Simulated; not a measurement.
O interstitial in ZrO2, calculated

Level of theory: PBE, no spin polarisation, scalar-relativistic; plane waves to 420 eV (PAW set soft_2), k-mesh 2×2×2 shifted by half a step.

The relaxed host crystal (Kohn–Sham gap 3.65 eV over the whole zone):

```
Zr O
1.0
     5.18957    0.00000   -0.01199
     0.00000    5.24208    0.00000
    -0.89213    0.00000    5.30374
Zr O
4 8
Direct
  0.72423 0.95621 0.78997
  0.72423 0.54379 0.28997
  0.27577 0.45621 0.71003
  0.27577 0.04379 0.21003
  0.06498 0.17365 0.85000
  0.06498 0.32635 0.35000
  0.54902 0.25675 0.02447
  0.45098 0.75675 0.47553
  0.54902 0.24325 0.52447
  0.45098 0.74325 0.97553
  0.93502 0.67365 0.65000
  0.93502 0.82635 0.15000
```

Supercell of 24 atoms, rows of the matrix [[-1,0,-1],[1,1,0],[1,-1,0]] times the cell vectors; O interstitial at (0.167, 0.000, 0.542) in fractions of the cell above. Atoms are relaxed at the host's cell, from a start shaken by 0.05 Å near the defect; charged cells sit in a uniform background.

**Question.** How does the lattice relax around the defect, and where do the electrons go?

**Answer.** Nearest atoms to the added O: charge 0: O 1.46 Å, Zr 2.12 Å, Zr 2.17 Å, O 2.37 Å, O 2.44 Å, O 2.55 Å, O 2.67 Å, Zr 2.77 Å; charge -2: Zr 2.05 Å, Zr 2.19 Å, Zr 2.21 Å, O 2.36 Å, O 2.44 Å, O 2.58 Å, O 2.68 Å, O 2.71 Å.

The largest move of an atom from its ideal place is 1.0 Å at charge 0, 1.5 Å at charge -2, so the cell rearranged and didn't merely relax.

```
charge  gap of the cell on the mesh (eV)           carriers
     0                              3.78  none in the bands
    -2                              3.34  none in the bands
```

On this mesh the host's own supercell has a gap of 3.85 eV.

Formation energy of the neutral defect: 2.45 eV, taking atoms from and to the elements' standard states (no corrections for gases), so it belongs to those chemical potentials alone.

Relaxed cell at charge -2:

```
ZrO2 O_i charge -2
1.0
    -4.2974    0.0000   -5.2918
     5.1896    5.2421   -0.0120
     5.1896   -5.2421   -0.0120
Zr O
8 17
Direct
  0.2073 0.4623 0.5058
  0.2496 0.9701 0.0219
  0.7380 0.5183 0.9437
  0.7452 0.0296 0.4791
  0.2942 0.0258 0.5688
  0.2808 0.5021 0.0052
  0.8067 0.0647 0.0304
  0.7679 0.5664 0.4894
  0.1286 0.7034 0.4989
  0.1899 0.2119 0.0713
  0.6578 0.0280 0.7148
  0.6433 0.5436 0.1710
  0.9771 0.3997 0.1134
  0.9784 0.8959 0.6355
  0.5379 0.3745 0.6225
  0.5477 0.8914 0.1333
  0.4815 0.1492 0.8985
  0.4765 0.6366 0.3952
  0.0413 0.1268 0.3720
  0.0393 0.6347 0.8597
  0.0972 0.2930 0.7180
  0.3743 0.9918 0.3355
  0.9137 0.8371 0.0257
  0.7956 0.3145 0.4005
  0.4567 0.6224 0.8133
```

Caveats: semilocal functionals make gaps too small, which shifts levels too; small supercell, so energies and levels can be off by tenths of an eV; one random start near the defect, so other minima are possible.

Time and hardware: 6 of the runs behind this took 1.8 to 91 s of wall time each (median 39 s), on 8 threads of Arm Neoverse V2. For example: PBE single point (24 atoms), 1.8 s; PBE cell relaxation (12 atoms), 23 s; PBE relaxation (2 runs, 25 atoms), 54 to 66 s each; PBE phonon run, 91 s. Launch command: `dft run input.yaml --threads 8 --pin off --max-ram 16384MiB --backend cpu --events-out ev --progress --plain --runs-dir out`. Each time covers all that its run computed. The machines were shared, so the times are rough. The program was a development build.
